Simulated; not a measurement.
H4NF: field gradients at two levels of theory

Cell: a computed structure from the Materials Project (it need not be an observed phase), atoms as given.

Space group R3c:H (No. 161); a = 8.4289, c = 16.0630 Å, γ = 120.00°.

```csv
site,Wyckoff,site symmetry,x,y,z
H1,6a,3.,0.0000,0.0000,0.8061
H3,18b,1,0.1282,0.0355,0.7176
H9,18b,1,0.8919,0.2013,0.3488
H15,18b,1,0.7135,0.9892,0.3290
H21,18b,1,0.7041,0.1852,0.3062
H27,18b,1,0.6917,0.1063,0.4062
N33,6a,3.,0.0000,0.0000,0.7418
N35,18b,1,0.7501,0.1213,0.3474
F41,6a,3.,0.0000,0.0000,0.9183
F43,18b,1,0.3084,0.0924,0.6597
```

One atom of each set is listed; the run and its k-mesh use a cell of 48 atoms with edges of 7.24, 7.24, 7.24 Å.

First run. Level of theory: DFT, PBE, plane waves and PAW, scalar-relativistic, 420 eV cutoff, Γ-centred 3×3×3 k-points, Fermi–Dirac smearing 0.02 eV.

```json
{"site": "H1", "V_zz (10²¹ V/m²)": "2.75", "η": "0.00"}
{"site": "H3", "V_zz (10²¹ V/m²)": "2.47", "η": "0.02"}
{"site": "H9", "V_zz (10²¹ V/m²)": "2.61", "η": "0.02"}
{"site": "H15", "V_zz (10²¹ V/m²)": "2.60", "η": "0.03"}
{"site": "H21", "V_zz (10²¹ V/m²)": "2.48", "η": "0.01"}
{"site": "H27", "V_zz (10²¹ V/m²)": "2.44", "η": "0.01"}
{"site": "N33", "V_zz (10²¹ V/m²)": "0.75", "η": "0.00"}
{"site": "N35", "V_zz (10²¹ V/m²)": "0.32", "η": "0.70"}
{"site": "F41", "V_zz (10²¹ V/m²)": "0.84", "η": "0.00"}
{"site": "F43", "V_zz (10²¹ V/m²)": "0.73", "η": "0.59"}
```

Second run. The same atoms and settings, except that the functional is LDA.

(1) Given the first result, estimate the second.

Answers

(1) 

```
site  V_zz     η  change of V_zz
  H1  2.82  0.00           +0.07
  H3  2.54  0.02           +0.07
  H9  2.67  0.02           +0.06
 H15  2.67  0.03           +0.07
 H21  2.55  0.01           +0.07
 H27  2.51  0.01           +0.07
 N33  0.70  0.00           -0.05
 N35  0.30  0.71           -0.02
 F41  0.77  0.00           -0.07
 F43  0.66  0.57           -0.07
```

The largest change of V_zz is on H3, from 2.47 to 2.54. In per cent, |V_zz| changes by +3 on H, -7 on N, -9 to -8 on F (all sites that start above 0.5).

The lattice is static: at room temperature ammonium may turn and average the couplings of its hydrogen.
For the first run: The largest force is 0.3 eV/Å, so the atoms aren't at the calculated equilibrium and relaxing them would move these values.
For the second run: The largest force is 0.7 eV/Å, so the atoms aren't at the calculated equilibrium and relaxing them would move these values.

Run times: of two timed runs behind this (inputs of 48 atoms), the shorter took 31 s of wall time and the longer 33 s, on one thread of Arm Neoverse V2. Launch command: `dft run input.yaml --threads 1 --pin off --max-ram 2560MiB --backend cpu --events-out ev --progress --plain --runs-dir out`. The hosts were shared, and the program was a development build.
